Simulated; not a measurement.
**Trial inputs on YNiC$_{2}$**

The reference input for the program (plane-wave DFT with PAW):

```yaml
crystal:
  lattice:
    - [3.61051776, 0.0, 0.0]
    - [0.0, 2.24279581, 2.99123466]
    - [0.0, -2.24279581, 2.99123466]
  atoms:
    - { symbol: "Y", position: [0.0, 0.00313647, 0.00313647] }
    - { symbol: Ni, position: [0.5, 0.61343209, 0.61343209], spin: 2.0 }
    - { symbol: C, position: [0.5, 0.45584038, 0.15059106] }
    - { symbol: C, position: [0.5, 0.15059106, 0.45584038] }
basis:
  ecutwfc: 420
kpoints:
  mp_grid: { grid: [4, 4, 4] }
hamiltonian:
  xc: pbe
scf:
  occupations: { method: gaussian, width: 0.1 }
  lower_state_search: "off"
output:
  forces: true
  stress: true
  eigenvalues: true
  populations: true
magnetization:
  spin_polarized: true
```

Command:

```bash
dft run input.yaml --threads 1 --pin off --max-ram 1331MiB --backend cpu --events-out ev --progress --plain --runs-dir out
```

The run converges in 15 SCF iterations on 21 irreducible k-points: pressure 2.25 GPa, largest force 0.146 eV/Å, no gap, cell moment 0.00 μB. It warns that the starting moments were lost.

These settings were drawn at random to show what each does; none of the numbers is a converged property of the crystal. Each trial's input is given as a difference from the reference's; energies are extrapolated to zero smearing where there is one, and pressure is positive in compression.

Trial 1:

```diff
 crystal:
   atoms:
-    - { symbol: Ni, position: [0.5, 0.61343209, 0.61343209], spin: 2.0 }
+    - { symbol: Ni, position: [0.5, 0.61343209, 0.61343209] }
 kpoints:
-  mp_grid: { grid: [4, 4, 4] }
+  mp_grid: { kspacing: 0.99 }
 scf:
-  occupations: { method: gaussian, width: 0.1 }
-  lower_state_search: "off"
+  occupations: { method: cold, width: 0.31 }
 output:
-  populations: true
-magnetization:
-  spin_polarized: true
```

The run converges in 6 SCF iterations on 6 irreducible k-points: energy 11.0 meV per atom above the reference, pressure 1.65 GPa, largest force 0.907 eV/Å, no gap.

Trial 2 (volume scaled):

```diff
 crystal:
   lattice:
-    - [3.61051776, 0.0, 0.0]
-    - [0.0, 2.24279581, 2.99123466]
-    - [0.0, -2.24279581, 2.99123466]
+    - [3.5580070002, 0.0, 0.0]
+    - [0.0, 2.210176967, 2.9477306489]
+    - [0.0, -2.210176967, 2.9477306489]
   atoms:
-    - { symbol: Ni, position: [0.5, 0.61343209, 0.61343209], spin: 2.0 }
+    - { symbol: Ni, position: [0.5, 0.61343209, 0.61343209] }
 kpoints:
-  mp_grid: { grid: [4, 4, 4] }
+  mp_grid: { kspacing: 1.1 }
 scf:
-  lower_state_search: "off"
 output:
-  populations: true
-magnetization:
-  spin_polarized: true
```

The run converges in 6 SCF iterations on 6 irreducible k-points: energy 28.2 meV per atom above the reference, pressure 10.89 GPa, largest force 0.480 eV/Å, no gap.

Trial 3:

```diff
 crystal:
   atoms:
-    - { symbol: Ni, position: [0.5, 0.61343209, 0.61343209], spin: 2.0 }
+    - { symbol: Ni, position: [0.5, 0.61343209, 0.61343209] }
 kpoints:
-  mp_grid: { grid: [4, 4, 4] }
+  mp_grid: { grid: [2, 2, 2], shift: [0.5, 0.5, 0.5] }
 hamiltonian:
-  xc: pbe
+  xc: pbesol
+  dispersion: d3bj
 scf:
-  occupations: { method: gaussian, width: 0.1 }
-  lower_state_search: "off"
+  occupations: { method: tetrahedron_uncorrected }
 output:
-  populations: true
-magnetization:
-  spin_polarized: true
```

The run converges in 9 SCF iterations on 2 irreducible k-points: pressure -7.29 GPa, largest force 1.131 eV/Å, no gap. It warns that the printed bands weren't solved further after the SCF.

Trial 4:

```diff
 crystal:
   atoms:
-    - { symbol: Ni, position: [0.5, 0.61343209, 0.61343209], spin: 2.0 }
+    - { symbol: Ni, position: [0.5, 0.61343209, 0.61343209] }
 kpoints:
-  mp_grid: { grid: [4, 4, 4] }
+  mp_grid: { grid: [1, 1, 1], shift: [0.95, 0.63, 0.39] }
 hamiltonian:
-  xc: pbe
+  xc: lda
 scf:
-  lower_state_search: "off"
+  n_extra_bands: 30
 output:
-  populations: true
+accuracy: medium
-magnetization:
-  spin_polarized: true
```

The run converges in 7 SCF iterations on 1 irreducible k-point: pressure -8.13 GPa, largest force 2.996 eV/Å, no gap.

Trial 5:

```diff
 crystal:
   atoms:
-    - { symbol: Ni, position: [0.5, 0.61343209, 0.61343209], spin: 2.0 }
+    - { symbol: Ni, position: [0.5, 0.61343209, 0.61343209] }
 basis:
-  ecutwfc: 420
+  ecutwfc: "17 Ry"
 hamiltonian:
-  xc: pbe
+  xc: pw92
+  dispersion: d4
 scf:
-  lower_state_search: "off"
+  convergence: { dr2_threshold: "1e-2 eV" }
 output:
-  populations: true
-magnetization:
-  spin_polarized: true
```

The run converges in 6 SCF iterations on 21 irreducible k-points: pressure -10.43 GPa (unreliable at so low a cutoff), largest force 0.781 eV/Å (unreliable too), no gap. It warns that the cutoff lies under the recommended one, 420 eV for these potentials; that the dispersion damping is borrowed from another functional; that the SCF threshold is loose for the forces; that the SCF threshold is loose for the stress.

Trial 6:

```diff
 crystal:
   atoms:
-    - { symbol: Ni, position: [0.5, 0.61343209, 0.61343209], spin: 2.0 }
+    - { symbol: Ni, position: [0.5, 0.61343209, 0.61343209] }
 basis:
-  ecutwfc: 420
+  ecutwfc: 0
 hamiltonian:
-  xc: pbe
+  xc: r2scan
 scf:
-  lower_state_search: "off"
+  mixing: { algorithm: broyden }
+  initial_density: { chi_scale: 0, normalization: atom }
+  max_iter: 70
 output:
-  populations: true
-magnetization:
-  spin_polarized: true
```

The program refuses the input:

```text
Error: invalid value for `basis.ecutwfc`: must be finite and > 0; got 0 eV
```

Trial 7 (origin moved):

```diff
 crystal:
   atoms:
-    - { symbol: "Y", position: [0.0, 0.00313647, 0.00313647] }
-    - { symbol: Ni, position: [0.5, 0.61343209, 0.61343209], spin: 2.0 }
-    - { symbol: C, position: [0.5, 0.45584038, 0.15059106] }
-    - { symbol: C, position: [0.5, 0.15059106, 0.45584038] }
+    - { symbol: "Y", position: [0.036, 0.09413647, 0.56213647] }
+    - { symbol: Ni, position: [0.536, 0.70443209, 1.17243209] }
+    - { symbol: C, position: [0.536, 0.54684038, 0.70959106] }
+    - { symbol: C, position: [0.536, 0.24159106, 1.01484038] }
 scf:
-  lower_state_search: "off"
 output:
-  populations: true
-magnetization:
-  spin_polarized: true
```

The run converges in 6 SCF iterations on 21 irreducible k-points: the reference's energy to 0.01 meV per atom, pressure 2.25 GPa, largest force 0.146 eV/Å, no gap.

Trial 8:

```diff
 crystal:
   atoms:
-    - { symbol: Ni, position: [0.5, 0.61343209, 0.61343209], spin: 2.0 }
+    - { symbol: Ni, position: [0.5, 0.61343209, 0.61343209] }
 hamiltonian:
-  xc: pbe
+  xc: lda
 scf:
-  lower_state_search: "off"
 output:
-  populations: true
-magnetization:
-  spin_polarized: true
```

The run converges in 6 SCF iterations on 21 irreducible k-points: pressure -8.20 GPa, largest force 0.100 eV/Å, no gap.

Wall-clock times with 4 atoms in the input, where recorded: PBEsol+D3(BJ) single point, 2.6 s; LDA single point (2 runs), 1.9 to 4.4 s each; LDA+D4 single point, 3.5 s; PBE single point (4 runs), 2.2 to 14 s each. They ran on one thread (processor not recorded). This isn't a like-for-like benchmark. The program was a development build.
